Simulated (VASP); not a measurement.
Set up this calculation in VASP 6.6.1, as the native input.

```
Task                   : single point
Functional             : r2SCAN
Potentials or basis    : VASP PAW PBE potentials, release 64 (Ga_d, P)
Cutoff                 : 520 eV
k mesh                 : 9 × 9 × 4
Occupations            : gaussian, width 0.02 eV
Spin                   : no spin polarisation
Dipole correction      : no
Further INCAR settings : ALGO = Normal; EDIFF = 1e-07; NBANDS = 26
```

GaP:

```
Ga P
1.0
     3.80189    0.00000    0.00000
    -1.90094    3.29253    0.00000
     0.00000    0.00000    6.27613
Ga P
2 2
Direct
  0.66667 0.33333 0.50024
  0.33333 0.66667 0.00024
  0.66667 0.33333 0.87376
  0.33333 0.66667 0.37376
```

Measurements of this composition are mostly on another form, of space group No. 216.

These files were run (other wordings do the same):

POSCAR

```
GaP
1.0
    3.8018874235      0.0000000000      0.0000000000
   -1.9009437118      3.2925310911      0.0000000000
    0.0000000000      0.0000000000      6.2761333390
Ga P
2 2
Direct
    0.6666666667      0.3333333333      0.5002401220
    0.3333333333      0.6666666667      0.0002401220
    0.6666666667      0.3333333333      0.8737598780
    0.3333333333      0.6666666667      0.3737598780
```

INCAR.step1

```
PREC = Accurate
ENCUT = 520
ISMEAR = 0
SIGMA = 0.02
LREAL = F
LASPH = T
NELM = 100
NBANDS = 26
GGA = PE
ALGO = Normal
EDIFF = 1E-4
LWAVE = T
LCHARG = F
```

INCAR.step2

```
PREC = Accurate
ENCUT = 520
EDIFF = 1E-7
ISMEAR = 0
SIGMA = 0.02
LREAL = F
LASPH = T
NELM = 100
ALGO = Normal
ISIF = 2
LWAVE = F
LCHARG = F
METAGGA = R2SCAN
LMIXTAU = T
NBANDS = 26
ISTART = 1
```

KPOINTS

```
Automatic mesh
0
Gamma
  9 9 4
```

Potentials or basis: VASP PAW PBE potentials, release 64 (Ga_d, P).

Run with:

```sh
$ cat potpaw_PBE.64/Ga_d/POTCAR potpaw_PBE.64/P/POTCAR > POTCAR
$ cp INCAR.step1 INCAR
$ mpirun -np 1 vasp_std > vasp.out
$ cp INCAR.step2 INCAR
$ mpirun -np 1 vasp_std > vasp.out
```

Results of the run:

* Pressure: 2.8 GPa
* Band gap on the k mesh: 1.78 eV, indirect (least direct gap 1.83 eV)

Caveat: the PAW data sets were made with another functional, which shifts forces and pressure a little; an odd mesh through Γ misses points on the zone boundary, where band edges often lie.

It took 2.6 min on 1 thread of Intel(R) Xeon(R) Platinum 8375C CPU @ 2.90GHz (Ice Lake), with other jobs on the host, peak memory 0.23 GiB.
